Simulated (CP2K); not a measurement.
ThH2 under changes of volume

One of the cells (14.374 Å³/atom); the others are scaled copies at fixed shape and fractional positions:

```xyz
3
Lattice="3.8634 0.0000 0.0000 -0.5455 3.8247 0.0000 -1.6590 -1.9124 2.9183" Properties=species:S:1:pos:R:3 pbc="T T T"
Th    0.0000    0.0000    0.0000
H    -0.2727    1.9124    1.4592
H     1.9317    0.0000    1.4592
```

```yaml
Program: CP2K 2026.2
Functional: PBE
Potentials_or_basis: GTH_POTENTIALS Th GTH-PBE-q12; POTENTIAL_UZH H GTH-PBE-q1; DZVP-MOLOPT-SR-GTH, DZVP-MOLOPT-PBE-GTH basis
Density_cutoff: 7483 eV
k_mesh: 9 × 9 × 9
Occupations: fermi-dirac, width 0.05 eV
Spin: no spin polarisation
```

```csv
volume (Å³/atom),energy over the lowest point (meV/atom),pressure (GPa)
13.529,0.00,-0.1
13.811,1.93,-2.0
14.092,7.04,-3.7
14.374,15.02,-5.3
14.656,25.59,-6.7
14.938,?,?
```

Question: What does the run at 14.938 Å³/atom give?

Answer: Energy over the lowest point 38.53 meV/atom; pressure -8.0 GPa.

Worked out: A Birch-Murnaghan fit of order 3 (a polynomial in V^(-2/3)) to the other rows has its minimum at 13.51 Å³/atom, just outside them, with B0 = V·E''(V) = 97 GPa and B' = 4.2 at fixed shape and positions, which overstates the stiffness. It gives 38.47 meV/atom at 14.938 Å³/atom, against the run's 38.53, and -dE/dV = -7.9 GPa, against -8.0.

Energies are extrapolated to zero smearing.

Caveats: the basis of atomic orbitals isn't converged, which shifts pressures, moduli and gaps.

Timing: 6 timed runs behind this (PBE single point; inputs of 3 atoms) took 1.8 to 2.5 min of wall time each (median 1.9 min), on 4 threads of Arm Neoverse V2. Launch command: `OMP_NUM_THREADS=4 cp2k.psmp -i thh2_eos.inp -o thh2_eos.out`. The hosts were shared with other jobs.
